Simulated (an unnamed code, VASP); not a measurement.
# RbMnF3 in two plane-wave programs, part 2 of 2

One calculation is typed for both programs; each brings its own data sets. How far apart do they land? The cell is taken from a series of runs on this material, whose earlier steps may have relaxed, scaled, displaced or heated it; both programs get it as it stands.

VASP 6.6.1 and the unnamed code.

So far: The structure; the unnamed code: relaxation of cell and atoms, r2SCAN.

## (3) VASP: relaxation of cell and atoms, r2SCAN

Level of this step: r2SCAN, spin-polarised from an antiferromagnetic start; plane waves and PAW (Rb_sv, Mn_pv, F) (VASP).

The same cell, functional, mesh and smearing now go to VASP, with its own data sets.

Lines of VASP's logs that name or quote its potential files are left out.

Input file INCAR:

```
SYSTEM = RbMnF3
PREC = Accurate
ENCUT = 660
EDIFF = 1E-07
NELM = 200
ISMEAR = 0
SIGMA = 0.02
LREAL = .FALSE.
ALGO = Normal
METAGGA = R2SCAN
LASPH = .TRUE.
NBANDS = 58
ISPIN = 2
MAGMOM = -0 0 4.22 -4.22 -0 0 -0 0 0 0
LMAXMIX = 4
LORBIT = 11
LWAVE = .FALSE.
LCHARG = .FALSE.
ISIF = 3
IBRION = 2
NSW = 80
EDIFFG = -0.005
GGA_COMPAT = .FALSE.
NELMIN = 4
LMIXTAU = .TRUE.
KPAR = 2
```

Input file POSCAR:

```
RbMnF3
1.0
    4.2324720000      0.0000000000      4.2324720000
    0.0000000000      4.2324720000      4.2324720000
    0.0000000000      0.0000000000      8.4649440000
Rb Mn F
2 2 6
Direct
    0.0000000000      0.0000000000      0.0000000000
    0.0000000000      0.0000000000      0.5000000000
    0.5000000000      0.5000000000      0.7500000000
    0.5000000000      0.5000000000      0.2500000000
    0.5000000000      0.0000000000      0.0000000000
    0.5000000000      0.5000000000      0.5000000000
    0.0000000000      0.5000000000      0.0000000000
    0.5000000000      0.0000000000      0.5000000000
    0.5000000000      0.5000000000      0.0000000000
    0.0000000000      0.5000000000      0.5000000000
```

Input file KPOINTS:

```
Automatic mesh
0
Gamma
6 6 6
0 0 0
```

The projector-augmented-wave data sets are Rb_sv, Mn_pv and F (PBE family, release 64).

On the command line:

```
mpirun -np 2 vasp_std
```

Numbers of over 12 decimals in the logs are rounded to 6 here.

The log of the run:

```text
[banner, memory and clock lines left out]
running    2 mpi-ranks, on    1 nodes
 distrk:  each k-point on    1 cores,    2 groups
 distr:  one band on    1 cores,    1 groups

 POSCAR found type information on POSCAR RbMnF
 POSCAR found :  3 types and      10 ions
|                                                                             |
|               ----> ADVICE to this user running VASP <----                  |
|                                                                             |
|     You enforced a specific xc type in the INCAR file but a different       |
|     [... a line on the potential file left out ...]
|     I HOPE YOU KNOW WHAT YOU ARE DOING!                                     |
|                                                                             |

 LDA part: xc-table for (None), standard interpolation
 POSCAR, INCAR and KPOINTS ok, starting setup
 FFT: planning ... GRIDC
 FFT: planning ... GRID_SOFT
 FFT: planning ... GRID
 WAVECAR not read
 entering main loop
       N       E                     dE             d eps       ncg     rms          rms(c)
DAV:   1     0.104410082731E+04    0.10441E+04   -0.53601E+04  3712   0.190E+03
DAV:   2    -0.264504244129E+02   -0.10706E+04   -0.10142E+04  4058   0.496E+02
DAV:   3    -0.131560674190E+03   -0.10511E+03   -0.10401E+03  4230   0.168E+02
DAV:   4    -0.135531222760E+03   -0.39705E+01   -0.39509E+01  5310   0.279E+01
DAV:   5    -0.135629695452E+03   -0.98473E-01   -0.98384E-01  5376   0.407E+00    0.207E+01
DAV:   6    -0.113195319394E+03    0.22434E+02   -0.24976E+01  4632   0.311E+01    0.193E+01
DAV:   7    -0.104400892265E+03    0.87944E+01   -0.37145E+00  4186   0.115E+01    0.130E+01
DAV:   8    -0.108272007230E+03   -0.38711E+01   -0.21408E+00  3932   0.892E+00    0.670E+00
DAV:   9    -0.105166664541E+03    0.31053E+01   -0.11800E+00  3770   0.745E+00    0.227E+00
DAV:  10    -0.106190214694E+03   -0.10236E+01   -0.52586E-01  3756   0.499E+00    0.458E-01
DAV:  11    -0.106204642024E+03   -0.14427E-01   -0.21778E-02  4630   0.804E-01    0.257E-01
DAV:  12    -0.106201513033E+03    0.31290E-02   -0.29914E-03  4130   0.357E-01    0.227E-01
DAV:  13    -0.106206105177E+03   -0.45921E-02   -0.68523E-03  3994   0.572E-01    0.896E-02
DAV:  14    -0.106208625320E+03   -0.25201E-02   -0.74317E-04  4052   0.179E-01    0.202E-02
DAV:  15    -0.106208704702E+03   -0.79383E-04   -0.22011E-04  4244   0.105E-01    0.180E-02
DAV:  16    -0.106208761834E+03   -0.57131E-04   -0.15380E-04  4016   0.762E-02    0.664E-03
DAV:  17    -0.106208819841E+03   -0.58007E-04   -0.15483E-05  4156   0.265E-02    0.595E-03
DAV:  18    -0.106208821753E+03   -0.19125E-05   -0.16740E-06  4840   0.839E-03    0.163E-03
DAV:  19    -0.106208821835E+03   -0.81685E-07   -0.15445E-07  3168   0.276E-03
   1 F= -.10620882E+03 E0= -.10620882E+03  d E =-.106209E+03  mag=    -0.0000
 curvature:   0.00 expect dE= 0.000E+00 dE for cont linesearch  0.000E+00
 trial: gam= 0.00000 g(F)=  0.463E-57 g(S)=  0.345E-02 ort = 0.000E+00 (trialstep = 0.100E+01)
 search vector abs. value=  0.345E-02
 bond charge predicted
       N       E                     dE             d eps       ncg     rms          rms(c)
DAV:   1    -0.106254542993E+03   -0.45721E-01   -0.92851E-01  3986   0.603E+00    0.177E+00
DAV:   2    -0.106212790782E+03    0.41752E-01   -0.12498E-01  3944   0.183E+00    0.920E-01
DAV:   3    -0.106211738493E+03    0.10523E-02   -0.11892E-02  4152   0.707E-01    0.375E-01
DAV:   4    -0.106211241605E+03    0.49689E-03   -0.11688E-03  4648   0.190E-01    0.236E-01
DAV:   5    -0.106210877336E+03    0.36427E-03   -0.52361E-04  4964   0.108E-01    0.799E-02
DAV:   6    -0.106210893142E+03   -0.15806E-04   -0.66195E-05  5108   0.490E-02    0.187E-02
DAV:   7    -0.106210879753E+03    0.13389E-04   -0.18386E-05  3990   0.281E-02    0.788E-03
DAV:   8    -0.106210887550E+03   -0.77962E-05   -0.93338E-06  3972   0.193E-02    0.409E-03
DAV:   9    -0.106210888462E+03   -0.91226E-06   -0.10458E-06  4210   0.649E-03    0.188E-03
DAV:  10    -0.106210887801E+03    0.66102E-06   -0.70744E-08  3088   0.176E-03    0.962E-04
DAV:  11    -0.106210886952E+03    0.84856E-06   -0.20802E-08  2530   0.972E-04    0.568E-04
DAV:  12    -0.106210887377E+03   -0.42470E-06   -0.14046E-08  2374   0.778E-04    0.114E-04
DAV:  13    -0.106210887403E+03   -0.26099E-07   -0.21968E-09  2210   0.215E-04
   2 F= -.10621089E+03 E0= -.10621089E+03  d E =-.206557E-02  mag=    -0.0000
 trial-energy change:   -0.002066  1 .order   -0.001783   -0.003448   -0.000119
 step:   1.0235(harm=  1.0358)  dis= 0.00000  next Energy=  -106.210889 (dE=-0.207E-02)
 reached required accuracy - stopping structural energy minimisation
```

From OUTCAR (step 3):

```text
ion  position               nearest neighbor table
   1  0.000  0.000  0.000-   5 2.99   7 2.99   6 2.99   8 2.99  10 2.99   7 2.99   9 2.99  10 2.99
                             5 2.99   8 2.99   9 2.99   6 2.99   3 3.67   4 3.67   4 3.67   4 3.67
   2  0.000  0.000  0.500-   8 2.99  10 2.99   5 2.99   7 2.99   9 2.99   6 2.99   7 2.99  10 2.99
                             5 2.99   6 2.99   8 2.99   9 2.99   3 3.67   4 3.67   4 3.67   3 3.67
   3  0.500  0.500  0.750-   6 2.12   8 2.12   9 2.12  10 2.12   5 2.12   7 2.12   1 3.67   2 3.67
                             2 3.67   1 3.67   2 3.67   1 3.67   2 3.67   1 3.67
   4  0.500  0.500  0.250-   5 2.12   6 2.12   7 2.12   9 2.12   8 2.12  10 2.12   1 3.67   2 3.67
                             1 3.67   1 3.67   2 3.67   2 3.67   1 3.67   2 3.67
   5  0.500  0.000  0.000-   3 2.12   4 2.12   2 2.99   1 2.99   1 2.99   2 2.99
   6  0.500  0.500  0.500-   3 2.12   4 2.12   1 2.99   2 2.99   2 2.99   1 2.99
   7  0.000  0.500  0.000-   3 2.12   4 2.12   2 2.99   1 2.99   2 2.99   1 2.99
   8  0.500  0.000  0.500-   4 2.12   3 2.12   1 2.99   2 2.99   1 2.99   2 2.99
   9  0.500  0.500  0.000-   3 2.12   4 2.12   2 2.99   1 2.99   1 2.99   2 2.99
  10  0.000  0.500  0.500-   4 2.12   3 2.12   1 2.99   1 2.99   2 2.99   2 2.99

  LATTYP: Found a face centered cubic cell.
 ALAT       =     8.4649440000

 Subroutine GETGRP returns: Found 48 space group operations
 (whereof 48 operations were pure point group operations)

The static configuration has the point symmetry O_h .

 Found     16 irreducible k-points:

   k-points           NKPTS =     16   k-points in BZ     NKDIM =     16   number of bands    NBANDS=     58

   dimension x,y,z NGX =    50 NGY =   50 NGZ =   72
   dimension x,y,z NGXF=   100 NGYF=  100 NGZF=  144

   ENCUT  =  660.0 eV  48.51 Ry    6.96 a.u.  12.54 12.54 17.73*2*pi/ulx,y,z

   NELECT =      86.0000    total number of electrons

 k-points in reciprocal lattice and weights: Automatic mesh
   0.00000000  0.00000000  0.00000000       0.005
   0.16666667  0.00000000  0.00000000       0.028
   0.33333333  0.00000000  0.00000000       0.028
   0.50000000  0.00000000  0.00000000       0.014
   0.16666667  0.16666667  0.00000000       0.056
   0.33333333  0.16666667  0.00000000       0.111
   0.50000000  0.16666667  0.00000000       0.056
   0.33333333  0.33333333  0.00000000       0.056
   0.00000000  0.00000000  0.16666667       0.037
[...]
0.50000000  0.00000000  0.33333333       0.111
   0.00000000  0.00000000  0.50000000       0.019

 average (electrostatic) potential at core
       1 -40.5929       2 -40.5929       3 -76.6199       4 -76.6199       5 -81.7024
       6 -81.7024       7 -81.7024       8 -81.7024       9 -81.7024      10 -81.7024

 E-fermi :   1.8149

 spin component 1
 k-point     1 :       0.0000    0.0000    0.0000
  band No.  band energies     occupation
    ...
     39       0.3611      1.00000
     40       0.3611      1.00000
     41       0.3611      1.00000
     42       1.5098      1.00000
     43       1.5098      1.00000
     44       5.3620      0.00000
     45       6.0098      0.00000
     46       6.0100      0.00000
     47       6.0105      0.00000
     48       7.2783      0.00000
    ...

 k-point     2 :       0.1667    0.0000    0.0000
  band No.  band energies     occupation
    ...
     39       0.3597      1.00000
     40       0.4041      1.00000
     41       0.4041      1.00000
     42       1.5108      1.00000
     43       1.5495      1.00000
     44       5.8152      0.00000
     45       6.0095      0.00000
     46       6.0099      0.00000
     47       6.0188      0.00000
     48       7.1178      0.00000
    ...

 k-point     3 :       0.3333    0.0000    0.0000
  band No.  band energies     occupation
    ...
     39       0.3573      1.00000
     40       0.4754      1.00000
     41       0.4754      1.00000
     42       1.4655      1.00000
     43       1.5127      1.00000
     44       6.0364      0.00000
     45       6.0397      0.00000
     46       6.0402      0.00000
     47       6.4698      0.00000
     48       7.3214      0.00000
    ...

 k-point     4 :       0.5000    0.0000    0.0000
  band No.  band energies     occupation
    ...
     39       0.3562      1.00000
     40       0.5046      1.00000
     41       0.5046      1.00000
     42       1.3484      1.00000
     43       1.5136      1.00000
     44       6.0454      0.00000
     45       6.0672      0.00000
     46       6.0676      0.00000
     47       6.4528      0.00000
     48       7.3299      0.00000
    ...

 k-point     5 :       0.1667    0.1667    0.0000
  band No.  band energies     occupation
    ...
     39       0.3967      1.00000
     40       0.4085      1.00000
     41       0.4230      1.00000
     42       1.5254      1.00000
     43       1.5907      1.00000
     44       6.0037      0.00000
     45       6.0141      0.00000
     46       6.0245      0.00000
     47       6.2217      0.00000
     48       7.1160      0.00000
    ...

 k-point     6 :       0.3333    0.1667    0.0000
  band No.  band energies     occupation
    ...
     39       0.3993      1.00000
     40       0.4571      1.00000
     41       0.4750      1.00000
     42       1.4793      1.00000
     43       1.5770      1.00000
     44       6.0279      0.00000
     45       6.0358      0.00000
     46       6.0449      0.00000
     47       6.6583      0.00000
     48       7.2008      0.00000
    ...

  Total       -0.0168536     -0.0168536     -0.0168536     -0.0000000      0.0000000     -0.0000000
  in kB       -0.1793334     -0.1793334     -0.1793334     -0.0000000      0.0000000     -0.0000000
  external PRESSURE =      -0.1793334 kB  Pullay stress =       0.0000000 kB

  energy-cutoff  :      660.00
  volume of cell :      150.57
      direct lattice vectors                 reciprocal lattice vectors
     4.222506297 -0.000000000  4.222506297     0.236826171  0.000000000  0.000000000
     0.000000000  4.222506297  4.222506297     0.000000000  0.236826171  0.000000000
     0.000000000  0.000000000  8.445012593    -0.118413086 -0.118413086  0.118413086

 POSITION                                       TOTAL-FORCE (eV/Angst)
 -----------------------------------------------------------------------------------
      0.00000      4.22251     12.66752         0.000000      0.000000     -0.000000
      0.00000      4.22251      8.44501         0.000000      0.000000     -0.000000
      2.11125      2.11125     10.55627         0.000000     -0.000000      0.000000
      2.11125      2.11125      6.33376         0.000000      0.000000      0.000000
      2.11125      4.22251      6.33376        -0.000000     -0.000000     -0.000000
      2.11125      2.11125      8.44501        -0.000000      0.000000     -0.000000
      0.00000      2.11125     10.55627         0.000000      0.000000     -0.000000
      2.11125      4.22251     10.55627         0.000000     -0.000000     -0.000000
      2.11125      2.11125     12.66752         0.000000      0.000000      0.000000
      0.00000      2.11125      6.33376         0.000000      0.000000     -0.000000
 -----------------------------------------------------------------------------------
    total drift:                                0.000000     -0.000000      0.000000

  FREE ENERGIE OF THE ION-ELECTRON SYSTEM (eV)
  ---------------------------------------------------
  free  energy   TOTEN  =      -106.2108874032 eV

  energy  without entropy=     -106.2108874032  energy(sigma->0) =     -106.21088740

 reached required accuracy - stopping structural energy minimisation

 total charge
# of ion       s       p       d       tot
------------------------------------------
    1        1.939   5.416   0.021   7.376
    2        1.939   5.416   0.021   7.376
    3        0.167   6.144   4.964  11.275
    4        0.167   6.144   4.964  11.275
    5        1.731   4.396   0.000   6.127
    6        1.731   4.396   0.000   6.127
    7        1.731   4.396   0.000   6.127
    8        1.731   4.396   0.000   6.127
    9        1.731   4.396   0.000   6.127
   10        1.731   4.396   0.000   6.127
--------------------------------------------------
tot         14.601  49.495   9.969  74.066

 magnetization (x)
# of ion       s       p       d       tot
------------------------------------------
    1        0.000   0.000   0.000   0.000
    2        0.000   0.000   0.000   0.000
    3        0.010   0.013   4.553   4.576
    4       -0.010  -0.013  -4.553  -4.576
    5        0.000   0.000   0.000   0.000
    6        0.000   0.000   0.000   0.000
    7        0.000   0.000   0.000   0.000
    8        0.000   0.000   0.000   0.000
    9        0.000   0.000   0.000   0.000
   10        0.000   0.000   0.000   0.000
--------------------------------------------------
tot          0.000   0.000  -0.000  -0.000

[... 1 further part left out ...]
```

CONTCAR:

```
RbMnF3
   1.00000000000000
     4.2225062967228011   -0.0000000000000000    4.2225062967228011
     0.0000000000000000    4.2225062967228011    4.2225062967228011
     0.0000000000000000    0.0000000000000000    8.4450125934456022
  Rb              Mn              F
     2     2     6
Direct
     0.0000000000000000    1.0000000000000000    1.0000000000000000
     0.0000000000000000    1.0000000000000000    0.5000000000000000
     0.5000000000000000    0.5000000000000000    0.7500000000000000
     0.5000000000000000    0.5000000000000000    0.2500000000000000
     0.5000000000000000    1.0000000000000000    0.0000000000000000
     0.5000000000000000    0.5000000000000000    0.5000000000000000
     0.0000000000000000    0.5000000000000000    1.0000000000000000
     0.5000000000000000    1.0000000000000000    0.5000000000000000
     0.5000000000000000    0.5000000000000000    1.0000000000000000
     0.0000000000000000    0.5000000000000000    0.5000000000000000
```

The run keeps the 48 symmetry operations of its start, so it cannot find a distortion of lower symmetry.

## (4) Differences

Known differences besides the potentials themselves: VASP starts from the moments at which the unnamed code ended; VASP keeps PBE cores, the unnamed code makes them for the functional; the data sets hold 90 valence electrons in the unnamed code (on its default PAW (the set named soft_2) files) and 86 in VASP; the cutoff is 500 eV in the unnamed code and 660 eV in VASP; the unnamed code adds a Pulay correction to the stress that steers its cell, VASP none; site moments are counted in spheres of each program's own size. Total energies have different zeros and are not compared.

Both answers:

| quantity | unnamed code | VASP | difference |
| --- | --- | --- | --- |
| volume (Å³) | 150.84 | 150.57 | +0.18 % |
| edge a after relaxation, in the typed setting (Å) | 5.975 | 5.971 | +0.06 % |
| edge c after relaxation, in the typed setting (Å) | 8.450 | 8.445 | +0.06 % |
| moment on Mn4 (μB) | -4.22 | -4.58 | +0.36 |
| moment on Mn3 (μB) | 4.22 | 4.58 | -0.36 |

## (5) Outcome

| Quantity | Value |
| --- | --- |
| difference in volume (relaxation of cell and atoms, r2SCAN) | 0.18 % |

**Reading.** The difference in volume is 0.18 % (relaxation of cell and atoms, r2SCAN), within the 1.2 % picked in this series as the mark of a large difference, as far as the stopping tolerances let one tell. The data sets hold unlike numbers of valence electrons (90 in the unnamed code and 86 in VASP), so part of the differences may come from the potentials. How closely two codes agree says nothing of how well the functional describes the real material.

[Lines on the potential files, build, host, timing and source positions are cut from VASP's logs without a mark.]

[Logs are printed without paths, hosts, clocks, repeated set-up lines and the standing remarks that a program may print on its own settings, such as how far it seeks lower states.]

[Hosts, paths, dates, database ids (printed as entryN), source tags and the programs' standing remarks are cut or masked in the printed files.]

[VASP runs that did not converge can be left out without a line of their own.]
